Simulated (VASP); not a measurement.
Wanted: the native input for a VASP 6.6.1 run.

```
Task                   : band structure
Functional             : revPBE
Potentials or basis    : VASP PAW PBE potentials, release 64 (Ga_d, P)
Cutoff                 : 520 eV
k mesh                 : 8 × 8 × 4
Occupations            : fermi-dirac, width 0.05 eV
Spin                   : no spin polarisation
Further INCAR settings : ALGO = Normal; EDIFF = 1e-06; NBANDS = 26
```

The structure of GaP lies in POSCAR:

```
GaP
1.0
    3.8417188846      0.0000000000      0.0000000000
   -1.9208594423      3.3270261483      0.0000000000
    0.0000000000      0.0000000000      6.3329327300
Ga P
2 2
Direct
    0.3333333333      0.6666666667      0.0000544900
    0.6666666667      0.3333333333      0.5000544900
    0.3333333333      0.6666666667      0.3739455100
    0.6666666667      0.3333333333      0.8739455100
```

Measurements of this composition are mostly on another form, of space group No. 216.

These files were run (other wordings do the same):

INCAR

```
SYSTEM = GaP
PREC = Accurate ; ENCUT = 520
EDIFF = 1E-6 ; ISMEAR = -1
SIGMA = 0.05 ; LREAL = .False.
LASPH = .True. ; NELM = 60
ALGO = Normal ; ISIF = 2
LWAVE = .False. ; LCHARG = .False.
GGA = RE ; NBANDS = 26
```

KPOINTS

```
Automatic mesh
0
Gamma
  8 8 4
  0 0 0
```

KPOINTS_OPT

```
path GMKGALHA,LM,KH
20
line-mode
reciprocal
 0.0000000000  0.0000000000  0.0000000000  G
 0.5000000000  0.0000000000  0.0000000000  M

 0.5000000000  0.0000000000  0.0000000000  M
 0.3333333333  0.3333333333  0.0000000000  K

 0.3333333333  0.3333333333  0.0000000000  K
 0.0000000000  0.0000000000  0.0000000000  G

 0.0000000000  0.0000000000  0.0000000000  G
 0.0000000000  0.0000000000  0.5000000000  A

 0.0000000000  0.0000000000  0.5000000000  A
 0.5000000000  0.0000000000  0.5000000000  L

 0.5000000000  0.0000000000  0.5000000000  L
 0.3333333333  0.3333333333  0.5000000000  H

 0.3333333333  0.3333333333  0.5000000000  H
 0.0000000000  0.0000000000  0.5000000000  A

 0.5000000000  0.0000000000  0.5000000000  L
 0.5000000000  0.0000000000  0.0000000000  M

 0.3333333333  0.3333333333  0.0000000000  K
 0.3333333333  0.3333333333  0.5000000000  H
```

Potentials or basis: VASP PAW PBE potentials, release 64 (Ga_d, P).

Launch:

```sh
$ cat potpaw_PBE.64/Ga_d/POTCAR potpaw_PBE.64/P/POTCAR > POTCAR
$ mpirun -np 1 vasp_std > vasp.out
```

It gave:

```
Pressure                : 3.9 GPa
Largest force           : 0.003 eV/Å
Band gap on the k mesh  : 1.43 eV, direct
Band gap along the path : 1.43 eV, direct
```

Caveat: the PAW data sets were made with another functional, which shifts forces and pressure a little.

Wall time 2.5 min on 1 thread of Intel(R) Xeon(R) Platinum 8559C (Emerald Rapids), with other jobs on the host, peak memory 0.23 GiB.
